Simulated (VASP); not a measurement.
BaGaGeH, 4 atoms in the cell. It takes space group P3m1 (No. 156, trigonal). Conventional cell: a = 4.334 Å, b = 4.334 Å, c = 5.189 Å, α = 90.00°, β = 90.00°, γ = 120.00°. Ba (site symmetry 3m) is surrounded by 3 H at 2.59 Å. Around Ge (site symmetry 3m) lie 3 Ga at 2.56 Å. Ga (site symmetry 3m) is surrounded by 1 H at 1.71 Å. Around H (site symmetry 3m) lie 1 Ga at 1.71 Å. 

- Program: VASP 6.6.1
- Task: single point
- Functional: PBE
- Potentials or basis: VASP PAW PBE potentials, release 64 (Ba_sv, Ge_d, Ga_d, H)
- Cutoff: 520 eV
- k mesh: 9 × 9 × 6
- Occupations: gaussian, width 0.02 eV
- Spin: no spin polarisation
- Dipole correction: no
- Further INCAR settings: ALGO = Fast; EDIFF = 1e-06; NBANDS = 27

Potentials or basis: VASP PAW PBE potentials, release 64 (Ba_sv, Ge_d, Ga_d, H).

Command:

```console
$ cat potpaw_PBE.64/Ba_sv/POTCAR potpaw_PBE.64/Ge_d/POTCAR potpaw_PBE.64/Ga_d/POTCAR potpaw_PBE.64/H/POTCAR > POTCAR
$ mpirun -np 1 vasp_std > vasp.out
```

Hardware: 1 thread of Intel(R) Xeon(R) Platinum 8559C (Emerald Rapids), on a shared host.

**Question.** Estimate the wall time of this run.

**Answer.** It took 3 min on 1 thread of Intel(R) Xeon(R) Platinum 8559C (Emerald Rapids), with other jobs on the host, peak memory 0.31 GiB. Counts: scf iterations 32, k points 62.
